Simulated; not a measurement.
# CrTe (Pnma): one cell under locks on the spin (series 3)

What does it cost to force the spins of CrTe (Pnma) into other sizes and orders? Cell and atoms stay fixed.

Computed with an electronic-structure code (DFT PBEsol+U (U = 2 eV, J = 0.9 eV on Cr d, around-mean-field double counting), plane waves, PAW, unless a step's input says otherwise).

2 further runs of the same task are left out: 2 that didn't finish.

## (1) The starting structure

The structure is orthorhombic, space group Pnma (No. 62). Conventional cell: a = 5.830 Å, b = 3.710 Å, c = 6.270 Å, α = 90.00°, β = 90.00°, γ = 90.00°. Cr (site symmetry m) is surrounded by 6 Te at 2.27 to 2.75 Å. Te (site symmetry m) has 6 Cr at 2.27 to 2.75 Å as nearest neighbours.

Coordinates:

```
Cr Te
1.0
     5.83000    0.00000    0.00000
     0.00000    3.71000    0.00000
     0.00000    0.00000    6.27000
Cr Te
4 4
Direct
  0.99800 0.75000 0.18900
  0.00200 0.25000 0.81100
  0.50200 0.25000 0.68900
  0.49800 0.75000 0.31100
  0.76900 0.75000 0.57200
  0.23100 0.25000 0.42800
  0.73100 0.25000 0.07200
  0.26900 0.75000 0.92800
```

The runs: antiferromagnetic start, free; total moment locked, 14.40 μB per cell; antiferromagnetic site moments held at first, then free; no spin polarisation.

An earlier series on this cell reached its lowest free state from «ferrimagnetic site moments held at first, then free», perhaps among other starts.

## (2) Antiferromagnetic start, free

The input, input.yaml:

```yaml
crystal:
  lattice:
    - [5.82999984, 0.0, 0.0]
    - [0.0, 3.7099999, 0.0]
    - [0.0, 0.0, 6.26999983]
  atoms:
    - { symbol: Cr, position: [0.998, 0.75, 0.189], spin: 4.0 }
    - { symbol: Cr, position: [0.002, 0.25, 0.811], spin: -4.0 }
    - { symbol: Cr, position: [0.502, 0.25, 0.689], spin: 4.0 }
    - { symbol: Cr, position: [0.498, 0.75, 0.311], spin: -4.0 }
    - { symbol: Te, position: [0.769, 0.75, 0.572] }
    - { symbol: Te, position: [0.231, 0.25, 0.428] }
    - { symbol: Te, position: [0.731, 0.25, 0.072] }
    - { symbol: Te, position: [0.269, 0.75, 0.928] }
basis:
  ecutwfc: 420
  ecutrho_ratio: 4
kpoints:
  mp_grid: { grid: [3, 5, 3] }
hamiltonian:
  xc: pbesol
  hubbard:
    sites:
      - { site: 0, l: d, u: 2.0, j: 0.9, starting_ns: [{ spin: up, occupation_matrix: s0up }, { spin: down, occupation_matrix: s0down }] }
      - { site: 1, l: d, u: 2.0, j: 0.9, starting_ns: [{ spin: up, occupation_matrix: s1up }, { spin: down, occupation_matrix: s1down }] }
      - { site: 2, l: d, u: 2.0, j: 0.9, starting_ns: [{ spin: up, occupation_matrix: s2up }, { spin: down, occupation_matrix: s2down }] }
      - { site: 3, l: d, u: 2.0, j: 0.9, starting_ns: [{ spin: up, occupation_matrix: s3up }, { spin: down, occupation_matrix: s3down }] }
    double_counting: amf
    occupation_matrices:
      s0up:
        matrix:
          - [0.97, 0.0, 0.0, 0.0, 0.0]
          - [0.0, 0.97, 0.0, 0.0, 0.0]
          - [0.0, 0.0, 0.29567, 0.0, 0.43115]
          - [0.0, 0.0, 0.0, 0.97, 0.0]
          - [0.0, 0.0, 0.43115, 0.0, 0.69433]
      s0down:
        matrix:
          - [0.02, 0.0, 0.0, 0.0, 0.0]
          - [0.0, 0.02, 0.0, 0.0, 0.0]
          - [0.0, 0.0, 0.02, 0.0, 0.0]
          - [0.0, 0.0, 0.0, 0.02, 0.0]
          - [0.0, 0.0, 0.0, 0.0, 0.02]
      s1up:
        matrix:
          - [0.02, 0.0, 0.0, 0.0, 0.0]
          - [0.0, 0.02, 0.0, 0.0, 0.0]
          - [0.0, 0.0, 0.02, 0.0, 0.0]
          - [0.0, 0.0, 0.0, 0.02, 0.0]
          - [0.0, 0.0, 0.0, 0.0, 0.02]
      s1down:
        matrix:
          - [0.97, 0.0, 0.0, 0.0, 0.0]
          - [0.0, 0.97, 0.0, 0.0, 0.0]
          - [0.0, 0.0, 0.29567, 0.0, 0.43115]
          - [0.0, 0.0, 0.0, 0.97, 0.0]
          - [0.0, 0.0, 0.43115, 0.0, 0.69433]
      s2up:
        matrix:
          - [0.97, 0.0, 0.0, 0.0, 0.0]
          - [0.0, 0.97, 0.0, 0.0, 0.0]
          - [0.0, 0.0, 0.29567, 0.0, -0.43115]
          - [0.0, 0.0, 0.0, 0.97, 0.0]
          - [0.0, 0.0, -0.43115, 0.0, 0.69433]
      s2down:
        matrix:
          - [0.02, 0.0, 0.0, 0.0, 0.0]
          - [0.0, 0.02, 0.0, 0.0, 0.0]
          - [0.0, 0.0, 0.02, 0.0, 0.0]
          - [0.0, 0.0, 0.0, 0.02, 0.0]
          - [0.0, 0.0, 0.0, 0.0, 0.02]
      s3up:
        matrix:
          - [0.02, 0.0, 0.0, 0.0, 0.0]
          - [0.0, 0.02, 0.0, 0.0, 0.0]
          - [0.0, 0.0, 0.02, 0.0, 0.0]
          - [0.0, 0.0, 0.0, 0.02, 0.0]
          - [0.0, 0.0, 0.0, 0.0, 0.02]
      s3down:
        matrix:
          - [0.97, 0.0, 0.0, 0.0, 0.0]
          - [0.0, 0.97, 0.0, 0.0, 0.0]
          - [0.0, 0.0, 0.29567, 0.0, -0.43115]
          - [0.0, 0.0, 0.0, 0.97, 0.0]
          - [0.0, 0.0, -0.43115, 0.0, 0.69433]
    ns_hold: { iters: 8 }
scf:
  occupations: { method: gaussian, width: 0.05 }
  lower_state_search: "off"
  max_iter: 150
output:
  forces: true
  stress: true
  eigenvalues: true
  populations: true
  hubbard:
    sites:
      - { site: 0, l: d }
      - { site: 1, l: d }
      - { site: 2, l: d }
      - { site: 3, l: d }
  write_density: true
  write_potential: true
  elf: true
  volumetric_format: npy
magnetization:
  spin_polarized: true
```

The typed matrices put 0.97 on the chosen orbitals and 0.02 on the others, and are held for 8 cycles.

The run is started by

```
$ dft run input.yaml --threads 4 --pin off --max-ram 6144MiB --backend cpu --events-out ev --progress --plain --runs-dir out
```

Log:

```text
Warning: RAYON_NUM_THREADS=4 ignored (pool sized by the plan → 4); use --threads N
Cr: projections on atomic orbitals take those of the free atom [Ne] 3s2 3p6 3d5 4s1, of charge +0.00 (hamiltonian.pseudopotentials.projection_atoms); the dataset's partial waves leave at most 7.0e-7 of an orbital's norm unspanned inside its sphere
Te: projections on atomic orbitals take those of the free atom [Kr] 4d10 5s2 5p4, of charge +0.00 (hamiltonian.pseudopotentials.projection_atoms); the dataset's partial waves leave at most 7.8e-6 of an orbital's norm unspanned inside its sphere
Engine: dft, x86_64-unknown-linux-gnu
Pseudopotentials: kind: paw
Pseudopotential: Cr, paw, valence charge 14, recommended cutoff 420 eV (normal), Cr.paw
Pseudopotential: Te, paw, valence charge 16, recommended cutoff 420 eV (normal), Te.paw
Functional definition: PBEsol
  exchange = pbesol_x
  correlation = pbesol_c
Crystal: 8 atoms, lattice volume = 135.616 Å³
Basis set: ecut = 420 eV, 2659 PW (Γ), exchange–correlation on 80×50×90 points (8 copies of the dense FFT grid, shifted against one another)
Bands: 82, of which v1, the nominal top of the filled ones, is band 60 counted from 1 (59 counted from 0)
Symmetry: 4 space group operations
Space group: Pmn21 (ITA 31), of the structure as read, at distance tolerance 5.1e-5 Å
Magnetic group: BNS 62.445 (UNI 543), of the structure as read, at distance tolerance 5.1e-5 Å
k-points: 12 of 45 (time reversal used)
Non-local potential: Cr, projectors of the file, l = 0: 3, l = 1: 2, l = 2: 3, l = 3: 1
Non-local potential: Te, projectors of the file, l = 0: 2, l = 1: 2, l = 2: 2, l = 3: 2
PAW form: soft (Blöchl's): semilocal exchange-correlation on the pseudo side does not see the compensation charge
PAW frozen core: Cr, regenerated for the run's functional, and the local potential with it (the file was generated under x = pbe(κ = 0.804, μ = 0.2195149727645171), c = pbe(β = 0.06672455060314922))
PAW frozen core: Te, regenerated for the run's functional, and the local potential with it (the file was generated under x = pbe(κ = 0.804, μ = 0.2195149727645171), c = pbe(β = 0.06672455060314922))
PAW one-centre angular grid: Cr, 590 points (default); XC on 64 Gauss nodes
PAW one-centre angular grid: Te, 590 points (default); XC on 64 Gauss nodes
Initial density: superposition of atomic densities (chi_scale 0.1, normalization cell)
Starting moments: Σ|m| = 16 μB on 4 of 8 sites
Starting magnetic order: antiferromagnet; an inversion exchanges its spin sublattices: spin-degenerate at every k-point
Initial wavefunctions: pseudopotential atomic-orbital guess
Functional: x = pbesol(κ = 0.804, μ = 0.12345679012345678), c = pbesol(β = 0.046)
SCF iter   1: F=—  HF=-40998.963801 eV  |F-HF|=—  |Δ(HF+E_count)|=         —  Δρ=1.13e-1 (↑1.13e-1 ↓1.13e-1)  dr2=1.21e1  dr2_m=1.32e1  M=0.000 μB ∫|m|=10.550 μB  β_m=0.30  ethr=3.10e-3  ⟨swp⟩=5.8  Hψ=7484  notcnv=0  defer=42
preconditioner: auto → Kerker (q_TF=auto, 2.673 Å⁻¹)  [metal: Δε(μ)=0.022 eV  Ē_g=9.364 eV  σ=0.050 eV  W_gap=0.24  n_scr=42 (ndim 8)  ℏωp=22.1 eV  f_vac=0.000  D(μ)=5.57/eV (n_scr^D=42)]
spin=Collinear: Kerker preconditioning applied to the charge; magnetization (m = ρ↑ − ρ↓) channel mixes plain (no charge-response kernel on spin).
SCF iter   2: F=—  HF=-40998.335773 eV  |F-HF|=—  |Δ(HF+E_count)|=   6.28e-1  Δρ=7.15e-2 (↑7.15e-2 ↓7.15e-2)  dr2=2.03e0  dr2_m=5.92e0  M=-0.000 μB ∫|m|=10.571 μB  β_m=0.30  ethr=3.10e-3  ⟨swp⟩=2.2  Hψ=3692  notcnv=0  defer=324
SCF iter   3: F=—  HF=-40998.660566 eV  |F-HF|=—  |Δ(HF+E_count)|=   3.25e-1  Δρ=5.28e-2 (↑5.28e-2 ↓5.28e-2)  dr2=5.96e-1  dr2_m=3.35e0  M=0.000 μB ∫|m|=10.264 μB  β_m=0.30  ethr=1.69e-3  ⟨swp⟩=2.2  Hψ=2200  notcnv=0  defer=324
[... 7 lines left out ...]
spin-set hold released at iteration 9 (site moments contracting): the magnetisation degrees of freedom join the quasi-Newton model from the next iteration; the mixer history was flushed
[... 25 lines left out ...]
[... 44 lines left out ...]
  site 0 (l=d) ↓: largest change of an orbital's occupation 0.6555; electrons 0.1000 specified, 2.0458 found; spectral distance 0.9637
  site 3 (l=d) ↓: largest change of an orbital's occupation 0.5222; electrons 3.9000 specified, 3.4527 found; spectral distance 0.6579
  site 1 (l=d) ↓: largest change of an orbital's occupation 0.5222; electrons 3.9000 specified, 3.4527 found; spectral distance 0.6579
  site 0 (l=d) ↑: largest change of an orbital's occupation 0.5213; electrons 3.9000 specified, 3.4542 found; spectral distance 0.6575
  site 2 (l=d) ↑: largest change of an orbital's occupation 0.5213; electrons 3.9000 specified, 3.4542 found; spectral distance 0.6575
--- Forces (eV/Å), atoms counted from 1 ---
  atom   1  Cr    -1.61646275     0.00000000     2.77213194
  atom   2  Cr     1.61471725     0.00000000    -2.77324794
  atom   3  Cr     1.61646275     0.00000000     2.77213194
  atom   4  Cr    -1.61471725     0.00000000    -2.77324794
  atom   5  Te     3.41974152     0.00000000     2.33536938
  atom   6  Te    -3.42017560     0.00000000    -2.33422667
  atom   7  Te    -3.41974152     0.00000000     2.33536938
  atom   8  Te     3.42017560     0.00000000    -2.33422667
  max |Σ_I F_I| component: 5.34e-5 eV/Å
--- Stress (GPa, compression-positive) ---
       27.991121       0.000000       0.000000
        0.000000      12.567476       0.000000
        0.000000       0.000000      24.959762
  P = ⅓ Tr σ = 21.8395 GPa (218.395 kbar)
--- Band table (eV; the first three rows and the last of 24) ---
[... 4 lines left out ...]
Occupation matrices written to <dir>
--- Löwdin populations: 8 sites ---
  site symbol       q [e]    m [muB]
     0     Cr     14.0174     1.4352
     1     Cr     14.0172    -1.4323
     2     Cr     14.0174     1.4352
     3     Cr     14.0172    -1.4323
     4     Te     15.7956    -0.0606
     5     Te     15.7956     0.0603
     6     Te     15.7956    -0.0606
     7     Te     15.7956     0.0603
  spilling = 0.006236 (of n_electrons = 120.000000)
--- Occupation matrices: 4 shells (run DFT+U table (all-electron-ortho-atomic); ε = 1.30e-2) ---
  Cr0 d_3D: site group Cs (m)
  Cr0 d_3D up     Tr n = 3.4542  λ = 0.380 0.449 0.837 0.861 0.928  [yz 0.51 A''(1.00) | xz 0.82 A'(1.00) | x2-y2 0.52 A'(1.00) | xy 0.51 A''(1.00) | x2-y2 0.41 A'(1.00)]
  Cr0 d_3D dn     Tr n = 2.0458  λ = 0.182 0.283 0.332 0.573 0.676  [z2 0.56 A'(1.00) | x2-y2 0.59 A'(1.00) | xy 0.51 A''(1.00) | yz 0.51 A''(1.00) | xz 0.90 A'(1.00)]
  specified occupation → Cr0 d_3D up: matrix, ‖Δ‖_F = 0.6868, Tr Δ = +0.4458, displaced = 0.6212, d_λ = 0.6575; orbital distance = 0.2935
  specified occupation → Cr0 d_3D dn: matrix, ‖Δ‖_F = 0.9637, Tr Δ = -1.9458, displaced = 0.9729, d_λ = 0.9637; orbital distance = 0.0000
  Cr1 d_3D: site group Cs (m)
  Cr1 d_3D up     Tr n = 2.0471  λ = 0.181 0.283 0.332 0.574 0.677  [z2 0.56 A'(1.00) | x2-y2 0.59 A'(1.00) | xy 0.51 A''(1.00) | yz 0.51 A''(1.00) | xz 0.90 A'(1.00)]
  Cr1 d_3D dn     Tr n = 3.4527  λ = 0.379 0.448 0.837 0.861 0.928  [yz 0.51 A''(1.00) | xz 0.82 A'(1.00) | x2-y2 0.52 A'(1.00) | xy 0.51 A''(1.00) | x2-y2 0.41 A'(1.00)]
  specified occupation → Cr1 d_3D up: matrix, ‖Δ‖_F = 0.9647, Tr Δ = -1.9471, displaced = 0.9735, d_λ = 0.9647; orbital distance = 0.0000
  specified occupation → Cr1 d_3D dn: matrix, ‖Δ‖_F = 0.6872, Tr Δ = +0.4473, displaced = 0.6214, d_λ = 0.6579; orbital distance = 0.2934
  Cr2 d_3D: site group Cs (m)
  Cr2 d_3D up     Tr n = 3.4542  λ = 0.380 0.449 0.837 0.861 0.928  [yz 0.51 A''(1.00) | xz 0.82 A'(1.00) | x2-y2 0.52 A'(1.00) | xy 0.51 A''(1.00) | x2-y2 0.41 A'(1.00)]
  Cr2 d_3D dn     Tr n = 2.0458  λ = 0.182 0.283 0.332 0.573 0.676  [z2 0.56 A'(1.00) | x2-y2 0.59 A'(1.00) | xy 0.51 A''(1.00) | yz 0.51 A''(1.00) | xz 0.90 A'(1.00)]
  specified occupation → Cr2 d_3D up: matrix, ‖Δ‖_F = 0.6868, Tr Δ = +0.4458, displaced = 0.6212, d_λ = 0.6575; orbital distance = 0.2935
  specified occupation → Cr2 d_3D dn: matrix, ‖Δ‖_F = 0.9637, Tr Δ = -1.9458, displaced = 0.9729, d_λ = 0.9637; orbital distance = 0.0000
  Cr3 d_3D: site group Cs (m)
  Cr3 d_3D up     Tr n = 2.0471  λ = 0.181 0.283 0.332 0.574 0.677  [z2 0.56 A'(1.00) | x2-y2 0.59 A'(1.00) | xy 0.51 A''(1.00) | yz 0.51 A''(1.00) | xz 0.90 A'(1.00)]
  Cr3 d_3D dn     Tr n = 3.4527  λ = 0.379 0.448 0.837 0.861 0.928  [yz 0.51 A''(1.00) | xz 0.82 A'(1.00) | x2-y2 0.52 A'(1.00) | xy 0.51 A''(1.00) | x2-y2 0.41 A'(1.00)]
  specified occupation → Cr3 d_3D up: matrix, ‖Δ‖_F = 0.9647, Tr Δ = -1.9471, displaced = 0.9735, d_λ = 0.9647; orbital distance = 0.0000
  specified occupation → Cr3 d_3D dn: matrix, ‖Δ‖_F = 0.6872, Tr Δ = +0.4473, displaced = 0.6214, d_λ = 0.6579; orbital distance = 0.2934
  Tr n, λ and their labels are of the run-group-symmetrised matrices; stabiliser: 8 of 16 elements of G0×{1,Θ} (closed), max defect 1.9e-3 at τ = 2.7e-3
```

Wall time 31 s (4 threads of Intel Xeon at 2.70GHz, shared host); peak memory 0.75 GiB.

End state: no gap, pressure 21.8 GPa, moments in spheres Cr 1.16, -1.16 μB, largest force component 3.42 eV/Å, 4 symmetry operations imposed. The program reports that the typed filling wasn't kept.

How the shells are filled (orbitals counted by the eigenvalues of the occupation matrices):

| shell | channel | electrons | over 0.8 | 0.2 to 0.8 | under 0.2 |
| --- | --- | --- | --- | --- | --- |
| Cr 3d (atom 1) | up | 3.45 | 3 | 2 | 0 |
| Cr 3d (atom 1) | down | 2.05 | 0 | 4 | 1 |
| Cr 3d (atom 2) | up | 2.05 | 0 | 4 | 1 |
| Cr 3d (atom 2) | down | 3.45 | 3 | 2 | 0 |

Spin moments on the atoms, as numbers (put along z; the direction is arbitrary without spin–orbit coupling):

| atom | x (μB) | y (μB) | z (μB) |
| --- | --- | --- | --- |
| Cr1 | 0.00 | 0.00 | 1.16 |
| Cr2 | 0.00 | 0.00 | -1.16 |
| Cr3 | 0.00 | 0.00 | 1.16 |
| Cr4 | 0.00 | 0.00 | -1.16 |

Density in a lattice plane of the grid's cell (edges 5.83 and 6.27 Å, at 0.250 of the third edge), which holds Cr and Te.

Values in e/Å³, 12 rows by 12 columns:
```
 2.86  1.14  0.25  0.17  0.14  0.14  0.20  0.37  0.61  0.74  0.67  1.20
19.16  6.59  0.42  0.21  0.20  0.37  0.68  0.43  0.29  0.30  0.47  5.99
10.50  3.73  0.34  0.21  0.33  3.40 10.50  3.73  0.34  0.21  0.33  3.40
 0.68  0.43  0.29  0.30  0.47  5.99 19.16  6.59  0.42  0.21  0.20  0.37
 0.20  0.37  0.61  0.74  0.67  1.20  2.86  1.14  0.25  0.17  0.14  0.14
 0.21  0.66  4.08  6.95  1.65  0.55  0.28  0.18  0.13  0.10  0.08  0.10
 0.23  0.99  9.35 15.04  3.63  0.52  0.20  0.11  0.08  0.07  0.06  0.08
 0.20  0.55  2.28  3.87  1.01  0.35  0.16  0.12  0.12  0.11  0.09  0.10
 0.16  0.24  0.36  0.39  0.28  0.18  0.16  0.24  0.36  0.39  0.28  0.18
 0.16  0.12  0.12  0.11  0.09  0.10  0.20  0.55  2.28  3.87  1.01  0.35
 0.20  0.11  0.08  0.07  0.06  0.08  0.23  0.99  9.35 15.04  3.63  0.52
 0.28  0.18  0.13  0.10  0.08  0.10  0.21  0.66  4.08  6.95  1.65  0.55
```
Columns run along the first of these edges and rows up along the second, over one cell in 12 and 12 even steps from the bottom left corner. Atoms in the plane (fractional): Cr at (0.00, 0.81), Cr at (0.50, 0.69), Te at (0.23, 0.43), Te at (0.73, 0.07).

ELF in the same plane.

Ten even steps from ' ' (0.01) to '@' (0.94):
```
::::......::........::--++**++======++==--::
****--....::::::......::==++****++++==----++
@@@@**::..::--::..........::--++++==::::**%%
@@@@##--..::--::..::==++--::..::--::..::##@@
@@%%++::..::::..::++%%@@%%++::..::::..::++%%
++--::..::--::..::##@@@@@@##--..::--::..::==
....::--++++==::::**%%@@@@**::..::--::......
::==++****++++==----++****--....::::::......
--++**++======++==--::::::......::........::
==++++--..  ..--++++--..............      ::
++++==::      ..==++==--::......          ::
++++==::      ..==++++--::....            ::
==++++==::....--==++==::..........      ..::
--++++++========++==--::::::--------::::..::
::--++++++++==++==--::::--++++++++==++==--::
::::::--------::::..::--++++++========++==--
::..........      ..::==++++==::....--==++==
--::....            ::++++==::      ..==++++
--::......          ::++++==::      ..==++==
..............      ::==++++--..  ..--++++--
```
Columns run along the first of these edges and rows up along the second, over one cell in 22 and 20 even steps from the bottom left corner. Atoms in the plane (fractional): Cr at (0.00, 0.81), Cr at (0.50, 0.69), Te at (0.23, 0.43), Te at (0.73, 0.07).

Both are smooth fields of the valence electrons: close to the nuclei they are not physical.

Spin density (up less down) in a lattice plane of the grid's cell (edges 5.83 and 6.27 Å, at 0.250 of the third edge), which holds Cr and Te.

Values in e/Å³, 12 rows by 12 columns:
```
-0.53 -0.22 -0.04 -0.01  0.01  0.02  0.03  0.01  0.01  0.00  0.00  0.10
-1.64 -0.67 -0.12 -0.01  0.02  0.10  0.22  0.00  0.00 -0.01 -0.09 -0.53
-1.01  0.04 -0.04  0.00  0.06  0.34  1.01 -0.04  0.04  0.00 -0.06 -0.34
-0.22  0.00  0.00  0.01  0.09  0.53  1.64  0.67  0.12  0.01 -0.02 -0.10
-0.03 -0.01 -0.01  0.00  0.00 -0.10  0.53  0.22  0.04  0.01 -0.01 -0.02
 0.00  0.01  0.01  0.00  0.00  0.02  0.07  0.05  0.02  0.01  0.00  0.00
 0.00  0.01  0.00  0.00  0.00  0.00  0.01  0.01  0.00  0.00  0.00  0.00
-0.01 -0.01  0.00  0.00  0.01  0.00  0.00  0.00  0.00  0.00 -0.01 -0.01
-0.01 -0.01  0.00  0.01  0.01  0.01  0.01  0.01  0.00 -0.01 -0.01 -0.01
 0.00  0.00  0.00  0.00  0.01  0.01  0.01  0.01  0.00  0.00 -0.01  0.00
-0.01 -0.01  0.00  0.00  0.00  0.00  0.00 -0.01  0.00  0.00  0.00  0.00
-0.07 -0.05 -0.02 -0.01  0.00  0.00  0.00 -0.01 -0.01  0.00  0.00 -0.02
```
Columns run along the first of these edges and rows up along the second, over one cell in 12 and 12 even steps from the bottom left corner. Atoms in the plane (fractional): Cr at (0.00, 0.81), Cr at (0.50, 0.69), Te at (0.23, 0.43), Te at (0.73, 0.07).

The highest ELF values outside the cores: 0.62 on the Te–Cr line, 1.2 Å from Te; 0.62 beside Te, off the lines to its neighbours, 1.3 Å from Te.

(Part 1 of 4 ends here.)
